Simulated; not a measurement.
# NaTiO2 (R-3m): reference runs

Aim: a first look at NaTiO2 with PBE, on the cell as given and on a disturbed one.

All numbers are computed with an electronic-structure code; they aren't measurements. Logs are shortened: lines on timing, memory, paths and dates and some standing lists are left out, and cuts for length are marked.

### 1 The crystal as given

The structure is trigonal, space group R-3m (No. 166). The conventional cell has a = 3.013 Å, b = 3.013 Å, c = 16.197 Å, α = 90.00°, β = 90.00°, γ = 120.00°. Ti (site symmetry -3m) has 6 O at 2.07 Å as nearest neighbours. Around Na (site symmetry -3m) lie 6 O at 2.35 Å. Around O (site symmetry 3m) lie 3 Ti at 2.07 Å and 3 Na at 2.35 Å.

The cell comes from a database or a generator and needn't be the stable form of this composition.

### 2 Single point, PBE

Input file input.yaml:

```yaml
crystal:
  lattice:
    - [1.50659145, 0.8698309792, 5.3990454898]
    - [-1.50659145, 0.8698309792, 5.3990454898]
    - [0.0, -1.7396619584, 5.3990454898]
  atoms:
    - { symbol: Ti, position: [0.5, 0.5, 0.5] }
    - { symbol: Na, position: [0.0, 0.0, 0.0] }
    - { symbol: O, position: [0.23619639, 0.23619639, 0.23619639] }
    - { symbol: O, position: [0.76380361, 0.76380361, 0.76380361] }
kpoints:
  mp_grid: { grid: [10, 10, 10] }
scf:
  occupations: { method: fermi_dirac, width: 0.05 }
hamiltonian:
  xc: pbe
  pseudopotentials: { kind: all_electron, lapw: { basis_error: 0.001 } }
output:
  forces: true
  stress: true
  eigenvalues: true
  populations: true
```

Potentials or basis: all-electron LAPW, scalar-relativistic.

The run is started by

```
$ dft run input.yaml --threads 2 --pin off --max-ram 6144MiB --backend cpu --events-out ev --progress --plain --runs-dir out
```

What it wrote:

```text
Warning: RAYON_NUM_THREADS=2 ignored (pool sized by the plan → 2); use --threads N
Ti: projections on atomic orbitals take those of the free atom 1s2 2s2 2p6 3s2 3p6 3d2 4s2, of charge +0.00 (hamiltonian.pseudopotentials.projection_atoms)
Na: projections on atomic orbitals take those of the free atom 1s2 2s2 2p6 3s1, of charge +0.00 (hamiltonian.pseudopotentials.projection_atoms)
O: projections on atomic orbitals take those of the free atom 1s2 2s2 2p4, of charge +0.00 (hamiltonian.pseudopotentials.projection_atoms)
LAPW: plane waves up to 9.808 Å⁻¹, error target 1.0e-3 eV per atom; small_component_spin mean_spin; O in spheres of 0.958 Å, 8 of its electrons in bands, Dirac shells []; Na in spheres of 1.114 Å, 9 of its electrons in bands, Dirac shells []; Ti in spheres of 1.114 Å, 20 of its electrons in bands, Dirac shells [] (how accurate: hamiltonian.pseudopotentials.lapw.basis_error, Limitations)
Engine: dft, aarch64-unknown-linux-gnu
Pseudopotentials: kind: all_electron
Pseudopotential: Ti, LAPW, valence charge 20, lapw/all_electron/scalar/gaussian/Ti, Koelling and Harmon's equation, gaussian nucleus
Pseudopotential: Na, LAPW, valence charge 9, lapw/all_electron/scalar/gaussian/Na, Koelling and Harmon's equation, gaussian nucleus
Pseudopotential: O, LAPW, valence charge 8, lapw/all_electron/scalar/gaussian/O, Koelling and Harmon's equation, gaussian nucleus
Functional definition: PBE
  parameter kappa = 0.804
  parameter beta = 0.06672455060314922
  exchange = pbe_x(kappa = kappa, mu = beta*pi^2/3)
  correlation = pbe_c(beta = beta)
Crystal: 4 atoms, lattice volume = 42.452 Å³
Basis set: ecut = 366.540351747541 eV, 683 PW (Γ), FFT grids on a1−a3, a2−a3, a3, exchange–correlation at level 2
Bands: 27, of which v1, the nominal top of the filled ones, is band 23 counted from 1 (22 counted from 0)
Symmetry: 12 space group operations
Space group: R-3m (ITA 166), of the structure as read, at distance tolerance 3.5e-5 Å
k-points: 116 of 1000
Non-local potential: Ti, projectors of the file, none
Non-local potential: Na, projectors of the file, none
Non-local potential: O, projectors of the file, none
Initial density: superposition of atomic densities (chi_scale 0.1, normalization cell, long waves kept (reshape's long-wave potential 0.08 eV rms))
Initial wavefunctions: plane waves of lowest kinetic energy (no species holds an atomic orbital)
Functional: x = pbe(κ = 0.804, μ = 0.2195149727645171), c = pbe(β = 0.06672455060314922)
iter 1 solved again at ethr=1.59e-2 eV; its pass at ethr=1.00e-1 eV (dr2=7.15e0 eV) is discarded
SCF iter   1: F=—  HF=-31758.666426 eV  |F-HF|=—  |Δ(HF+E_count)|=         —  Δρ=1.20e-1  dr2=7.15e0  ethr=1.59e-2  ⟨swp⟩=2.0  Hψ=19895  notcnv=0
preconditioner: auto → Kerker (q_TF=auto, 2.755 Å⁻¹)  [metal: Δε(μ)=0.010 eV  Ē_g=16.205 eV  σ=0.050 eV  W_gap=0.05  n_scr=16 (ndim 8)  ℏωp=27.3 eV  f_vac=0.000  D(μ)=2.58/eV (n_scr^D=28)]
SCF iter   2: F=—  HF=-31755.645751 eV  |F-HF|=—  |Δ(HF+E_count)|=    3.02e0  Δρ=3.55e-2  dr2=1.22e0  ethr=1.59e-2  ⟨swp⟩=3.0  Hψ=9974  notcnv=0
SCF iter   3: F=—  HF=-31755.159720 eV  |F-HF|=—  |Δ(HF+E_count)|=   4.86e-1  Δρ=3.86e-2  dr2=9.27e-1  ethr=2.72e-3  ⟨swp⟩=3.0  Hψ=10447  notcnv=0
SCF iter   4: F=—  HF=-31755.093893 eV  |F-HF|=—  |Δ(HF+E_count)|=         —  Δρ=1.49e-2  dr2=3.34e-1  ethr=2.06e-3  ⟨swp⟩=2.6  Hψ=9504  notcnv=0
the basis was enlarged: its passes take 446.9 KiB over the memory plan, 2 of 2 planned eigensolver slots
SCF iter   5: F=—  HF=-31755.041318 eV  |F-HF|=—  |Δ(HF+E_count)|=   5.26e-2  Δρ=1.64e-2  dr2=2.42e-1  ethr=7.41e-4  ⟨swp⟩=2.0  Hψ=9810  notcnv=0
iter 6 solved again at ethr=4.59e-5 eV; its pass at ethr=5.38e-4 eV (dr2=2.07e-2 eV) is discarded
SCF iter   6: F=—  HF=-31754.973384 eV  |F-HF|=—  |Δ(HF+E_count)|=   6.79e-2  Δρ=3.10e-3  dr2=2.06e-2  ethr=4.59e-5  ⟨swp⟩=2.0  Hψ=16252  notcnv=0
SCF iter   7: F=—  HF=-31754.969724 eV  |F-HF|=—  |Δ(HF+E_count)|=   3.66e-3  Δρ=3.19e-3  dr2=1.05e-2  ethr=4.57e-5  ⟨swp⟩=2.5  Hψ=9747  notcnv=0
SCF iter   8: F=—  HF=-31754.968120 eV  |F-HF|=—  |Δ(HF+E_count)|=   1.60e-3  Δρ=1.88e-3  dr2=2.81e-3  ethr=2.34e-5  ⟨swp⟩=2.0  Hψ=9546  notcnv=0
SCF iter   9: F=—  HF=-31754.967427 eV  |F-HF|=—  |Δ(HF+E_count)|=   6.93e-4  Δρ=9.73e-4  dr2=7.14e-4  ethr=6.24e-6  ⟨swp⟩=2.0  Hψ=9652  notcnv=0
SCF iter  10: F=—  HF=-31754.967189 eV  |F-HF|=—  |Δ(HF+E_count)|=   2.37e-4  Δρ=1.03e-4  dr2=6.63e-6  ethr=1.59e-6  ⟨swp⟩=2.8  Hψ=9770  notcnv=0
SCF iter  11: F=—  HF=-31754.967175 eV  |F-HF|=—  |Δ(HF+E_count)|=   1.41e-5  Δρ=2.67e-5  dr2=3.43e-7  ethr=1.47e-8  ⟨swp⟩=3.0  Hψ=10091  notcnv=0
SCF iter  12: F=-31754.967175 eV  HF=-31754.967175 eV  |F-HF|=1.81e-8  |Δ(HF+E_count)|=   4.36e-8  Δρ=7.02e-6  dr2=2.62e-8  ethr=7.62e-10  ⟨swp⟩=3.0  Hψ=10449  notcnv=0
SCF 1 converged in 12 iterations: F = -31754.967175 eV  dr2 = 2.62e-8
SCF converged after 12 iterations
Free energy (F): -31754.967175 eV
Harris-Foulkes:  -31754.967175 eV  (|F-HF|=1.81e-8)
Internal energy: -31754.947188 eV  (E = F + TS)
E sigma→0 (E₀):  -31754.957182 eV
Entropy (-TS):   -0.019988 eV (-4.997 meV/atom)
Fermi energy:    11.915976 eV
--- Per-component energies (eV) ---
  E_band       = -5923.023672
  E_kinetic    = 31976.549454
  E_xc         = -2007.871916
  E_electrostatic = -61723.624726  (all electrons and nuclei)
  E_smearing   = -0.019988  (= −TS)
  E_closure    = 0.000000  (closes the sum)
  E_atoms      = -31727.198425  (free atoms, spherical and without spin; not in F)
  Σ components = -31754.967175   (vs F -31754.967175, Δ=0.00e0)
  Basis errors (estimates in eV, not in F): energy 3.2e-4 per atom: plane waves 2.7e-4 (1.5e-4 summed), levels above the bands 4.3e-28, relativity 5.3e-8, radial functions 5.0e-5, core shells 4.0e-11; eigenvalues (radial functions only) 3.6e-6; not estimated: angular momenta, meshes, grids; target (lapw.basis_error) 1.0e-3; muffin-tin radii O 0.958 Å, Na 1.114 Å, Ti 1.114 Å
--- Forces (eV/Å), atoms counted from 1 ---
  atom   1  Ti     0.00000000     0.00000000     0.00000000
  atom   2  Na    -0.00000000     0.00000000     0.00000000
  atom   3  O     -0.00000000     0.00000000     0.19822565
  atom   4  O      0.00000000    -0.00000000    -0.19822565
  max |Σ_I F_I| component: 2.14e-30 eV/Å
--- Stress (GPa, compression-positive) ---
       -0.147558       0.000000      -0.000000
        0.000000      -0.147558       0.000000
       -0.000000       0.000000       6.072499
  P = ⅓ Tr σ = 1.9258 GPa (19.258 kbar)
--- Band table (eV; the first three rows and the last of 116) ---
  k-point 0: bands = ["-520.7982", "-495.4122", "-495.4122", "-428.0724", "-428.0724", "-428.0281", "-46.4572", "-40.7390", "-22.7280", "-22.5553", "-22.5553", "-12.7293", "-12.5845", "-12.5845", "-8.6475", "-7.3626", "4.2072", "5.9915", "5.9915", "7.6846", "8.1309", "8.1309", "12.0645", "12.0645", "12.6884", "13.9267", "14.8939"]
  k-point 1: bands = ["-520.7982", "-495.4122", "-495.4122", "-428.0724", "-428.0724", "-428.0281", "-46.4513", "-40.7369", "-22.7160", "-22.6044", "-22.5649", "-12.7203", "-12.6116", "-12.5893", "-8.5367", "-7.3984", "4.3729", "5.7995", "6.0452", "7.6371", "7.8020", "7.9839", "12.0471", "12.2328", "12.7245", "14.2715", "14.7946"]
  k-point 2: bands = ["-520.7982", "-495.4122", "-495.4122", "-428.0724", "-428.0724", "-428.0281", "-46.4358", "-40.7311", "-22.7330", "-22.6827", "-22.5899", "-12.6978", "-12.6789", "-12.6019", "-8.2548", "-7.4809", "4.7863", "5.5102", "6.1659", "6.5946", "7.6750", "7.8582", "11.9147", "12.6056", "12.8851", "14.2444", "14.9410"]
  k-point 115: bands = ["-520.7982", "-495.4122", "-495.4122", "-428.0724", "-428.0724", "-428.0281", "-46.4572", "-40.7391", "-22.7271", "-22.5553", "-22.5553", "-12.7542", "-12.5845", "-12.5845", "-8.4140", "-7.6031", "4.9709", "6.0292", "6.0292", "6.4523", "8.0615", "8.0615", "12.0770", "12.0770", "12.7390", "14.9392", "14.9392"]
--- Löwdin populations: 4 sites ---
  site symbol       q [e]
     0     Ti     20.9018
     1     Na     10.2609
     2      O      8.8589
     3      O      8.8589
  spilling = 0.002436 (of n_electrons = 49.000000)
```

It took 33 s on 2 threads of Arm Neoverse V2, shared host; peak memory 0.78 GiB.

What came out:

```yaml
Free_energy: -31754.9672 eV
Pressure: 1.9 GPa
Largest_force: 0.198 eV/Å
Band_gap_on_the_k_mesh: none (metal or under the smearing width)
Loewdin_charges: Ti +1.10; Na +0.74; O -0.86 e
```

Forces in eV/Å, atoms in the order of the input:
```
Ti   0.000  0.000  0.000
Na   0.000  0.000  0.000
O    0.000  0.000  0.198
O    0.000  0.000 -0.198
```

Caveat: an odd number of electrons without spin polarisation forces a metal; a magnetic or distorted state may lie lower; semilocal functionals often make such compounds metallic where correlation or magnetic order opens a gap, which also shifts bond lengths.

### 3 Single point, PBE (atoms moved at random, drawn with an rms of 0.05 Å)

input.yaml, as its differences from that of step 2:

```diff
@@ -6,6 +6,6 @@
   atoms:
-    - { symbol: Ti, position: [0.5, 0.5, 0.5] }
-    - { symbol: Na, position: [0.0, 0.0, 0.0] }
-    - { symbol: O, position: [0.23619639, 0.23619639, 0.23619639] }
-    - { symbol: O, position: [0.76380361, 0.76380361, 0.76380361] }
+    - { symbol: Ti, position: [0.509763, 0.48211, 0.516636] }
+    - { symbol: Na, position: [-0.014916, 0.015506, 0.001729] }
+    - { symbol: O, position: [0.234205, 0.228978, 0.254419] }
+    - { symbol: O, position: [0.780379, 0.749088, 0.765558] }
 kpoints:
```

Potentials or basis: all-electron LAPW, scalar-relativistic.

The run is started by

```
$ dft run input.yaml --threads 2 --pin off --max-ram 6144MiB --backend cpu --events-out ev --progress --plain --runs-dir out
```

What it wrote:

```text
Warning: RAYON_NUM_THREADS=2 ignored (pool sized by the plan → 2); use --threads N
Ti: projections on atomic orbitals take those of the free atom 1s2 2s2 2p6 3s2 3p6 3d2 4s2, of charge +0.00 (hamiltonian.pseudopotentials.projection_atoms)
Na: projections on atomic orbitals take those of the free atom 1s2 2s2 2p6 3s1, of charge +0.00 (hamiltonian.pseudopotentials.projection_atoms)
O: projections on atomic orbitals take those of the free atom 1s2 2s2 2p4, of charge +0.00 (hamiltonian.pseudopotentials.projection_atoms)
LAPW: plane waves up to 9.915 Å⁻¹, error target 1.0e-3 eV per atom; small_component_spin mean_spin; O in spheres of 0.948 Å, 8 of its electrons in bands, Dirac shells []; Na in spheres of 1.100 Å, 9 of its electrons in bands, Dirac shells []; Ti in spheres of 1.100 Å, 20 of its electrons in bands, Dirac shells [] (how accurate: hamiltonian.pseudopotentials.lapw.basis_error, Limitations)
[... 10 set-up lines as earlier in the session ...]
Crystal: 4 atoms, lattice volume = 42.452 Å³
Basis set: ecut = 374.5804338550054 eV, 689 PW (Γ), FFT grids on a1−a3, a2−a3, a3, exchange–correlation at level 2
Bands: 27, of which v1, the nominal top of the filled ones, is band 23 counted from 1 (22 counted from 0)
Symmetry: 1 space group operations
Space group: P1 (ITA 1), of the structure as read, at distance tolerance 3.5e-5 Å
k-points: 504 of 1000 (time reversal used)
[... 3 set-up lines as earlier in the session ...]
Initial density: superposition of atomic densities (chi_scale 0.1, normalization cell, long waves kept (reshape's long-wave potential 0.07 eV rms))
[... 2 set-up lines as earlier in the session ...]
[... 16 lines left out ...]
SCF iter  13: F=—  HF=-31754.949198 eV  |F-HF|=—  |Δ(HF+E_count)|=   3.28e-7  Δρ=1.85e-5  dr2=1.57e-7  ethr=1.17e-9  ⟨swp⟩=3.0  Hψ=45199  notcnv=0
SCF iter  14: F=-31754.949197 eV  HF=-31754.949197 eV  |F-HF|=7.94e-9  |Δ(HF+E_count)|=   8.47e-8  Δρ=5.27e-6  dr2=1.50e-8  ethr=3.48e-10  ⟨swp⟩=3.0  Hψ=43583  notcnv=0
SCF 1 converged in 14 iterations: F = -31754.949197 eV  dr2 = 1.50e-8
SCF converged after 14 iterations
Free energy (F): -31754.949197 eV
Harris-Foulkes:  -31754.949197 eV  (|F-HF|=7.94e-9)
Internal energy: -31754.929878 eV  (E = F + TS)
E sigma→0 (E₀):  -31754.939538 eV
Entropy (-TS):   -0.019319 eV (-4.830 meV/atom)
Fermi energy:    11.844454 eV
--- Per-component energies (eV) ---
  E_band       = -5923.730158
  E_kinetic    = 31975.940321
  E_xc         = -2007.729922
  E_electrostatic = -61723.140277  (all electrons and nuclei)
  E_smearing   = -0.019319  (= −TS)
  E_closure    = 0.000000  (closes the sum)
  E_atoms      = -31727.198425  (free atoms, spherical and without spin; not in F)
  Σ components = -31754.949197   (vs F -31754.949197, Δ=0.00e0)
  Basis errors (estimates in eV, not in F): energy 3.3e-4 per atom: plane waves 2.9e-4 (1.6e-4 summed), levels above the bands 7.9e-28, relativity 5.7e-8, radial functions 4.6e-5, core shells 5.6e-11; eigenvalues (radial functions only) 2.8e-6; not estimated: angular momenta, meshes, grids; target (lapw.basis_error) 1.0e-3; muffin-tin radii O 0.948 Å, Na 1.100 Å, Ti 1.100 Å
--- Forces (eV/Å), atoms counted from 1 ---
  atom   1  Ti    -0.13743033     0.10919611    -0.41927887
  atom   2  Na     0.20319530    -0.07122592     0.20038045
  atom   3  O      0.10030213     0.10460792     0.02628668
  atom   4  O     -0.16606673    -0.14257873     0.19259650
  max |Σ_I F_I| component: 1.52e-5 eV/Å
--- Stress (GPa, compression-positive) ---
       -0.594073       0.312563       0.709113
        0.312563      -1.009932       0.649774
        0.709113       0.649774       5.126394
  P = ⅓ Tr σ = 1.1741 GPa (11.741 kbar)
--- Band table (eV; the first three rows and the last of 504) ---
  k-point 0: bands = ["-520.8709", "-495.4768", "-495.3867", "-428.1504", "-428.1392", "-428.1031", "-46.5161", "-40.6816", "-22.7868", "-22.6188", "-22.5992", "-12.6814", "-12.5291", "-12.5247", "-8.6371", "-7.3705", "4.2084", "6.0050", "6.0705", "7.6872", "8.1196", "8.1393", "11.9737", "12.0584", "12.5795", "13.9446", "14.6780"]
  k-point 1: bands = ["-520.8709", "-495.4768", "-495.3867", "-428.1504", "-428.1392", "-428.1031", "-46.5103", "-40.6794", "-22.7762", "-22.6513", "-22.6230", "-12.6719", "-12.5531", "-12.5335", "-8.5295", "-7.4021", "4.3712", "5.8555", "6.0666", "7.6381", "7.8061", "7.9809", "12.0114", "12.1607", "12.6206", "14.2981", "14.6192"]
  k-point 2: bands = ["-520.8709", "-495.4768", "-495.3867", "-428.1504", "-428.1392", "-428.1031", "-46.4950", "-40.6736", "-22.7864", "-22.7332", "-22.6486", "-12.6480", "-12.6222", "-12.5462", "-8.2578", "-7.4724", "4.7736", "5.5504", "6.1661", "6.6107", "7.6823", "7.8429", "11.8749", "12.5210", "12.7987", "14.1778", "14.8956"]
  k-point 503: bands = ["-520.8709", "-495.4768", "-495.3867", "-428.1504", "-428.1392", "-428.1031", "-46.5161", "-40.6816", "-22.7859", "-22.6188", "-22.5992", "-12.7070", "-12.5291", "-12.5247", "-8.3930", "-7.6211", "4.9777", "6.0440", "6.1048", "6.4521", "8.0468", "8.0680", "11.9858", "12.0710", "12.6403", "14.7192", "14.8899"]
--- Löwdin populations: 4 sites ---
  site symbol       q [e]
     0     Ti     20.9008
     1     Na     10.2599
     2      O      8.8606
     3      O      8.8591
  spilling = 0.002441 (of n_electrons = 49.000000)
```

Wall time 4.4 min (2 threads of Arm Neoverse V2, shared host); peak memory 1.9 GiB.

What came out:

```yaml
Free_energy: -31754.9492 eV
Pressure: 1.2 GPa
Largest_force: 0.455 eV/Å
Band_gap_on_the_k_mesh: none (metal or under the smearing width)
Loewdin_charges: Ti +1.10; Na +0.74; O -0.86 e
```

Forces in eV/Å, atoms in the order of the input:
```
Ti  -0.137  0.109 -0.419
Na   0.203 -0.071  0.200
O    0.100  0.105  0.026
O   -0.166 -0.143  0.193
```

Caveat: an odd number of electrons without spin polarisation forces a metal; a magnetic or distorted state may lie lower; semilocal functionals often make such compounds metallic where correlation or magnetic order opens a gap, which also shifts bond lengths.
